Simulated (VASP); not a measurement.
Input of a VASP 6.6.1 run:

The input INCAR:

```
PREC = Accurate ; ENCUT = 520
EDIFF = 1E-6 ; ISMEAR = 0
SIGMA = 0.1 ; LREAL = False
LASPH = True ; NELM = 80
ALGO = Normal ; ISIF = 2
LWAVE = False ; LCHARG = False
GGA = PS ; NBANDS = 16
```

The input KPOINTS:

```
Automatic mesh
0
Gamma
  12 12 10
```

The input POSCAR:

```
SrAlSi
1.0
    4.1569868682      0.0000000000      0.0000000000
   -2.0784934341      3.6000562310      0.0000000000
    0.0000000000      0.0000000000      4.6915427880
Sr Al Si
1 1 1
Direct
    0.0000000000      0.0000000000      0.0000000000
    0.6666666667      0.3333333333      0.5000000000
    0.3333333333      0.6666666667      0.5000000000
```

Potentials or basis: VASP PAW PBE potentials, release 64 (Sr_sv, Al, Si).

Launch:

```sh
$ cat potpaw_PBE.64/Sr_sv/POTCAR potpaw_PBE.64/Al/POTCAR potpaw_PBE.64/Si/POTCAR > POTCAR
$ mpirun -np 1 vasp_std > vasp.out
```

(1) Predict the band gap on the k mesh.

(2) What does it give for the pressure?

Results:

(1) none (metal or under the smearing width).

(2) 2.8 GPa.

Caveat: the PAW data sets were made with another functional, which shifts forces and pressure a little.

Cost: the PBEsol single point behind this (3 atoms in its input) needed 82 s of wall time on one MPI rank of Intel Xeon Platinum 8259CL (Skylake/Cascade Lake). The host was shared with other jobs, which can slow a run.
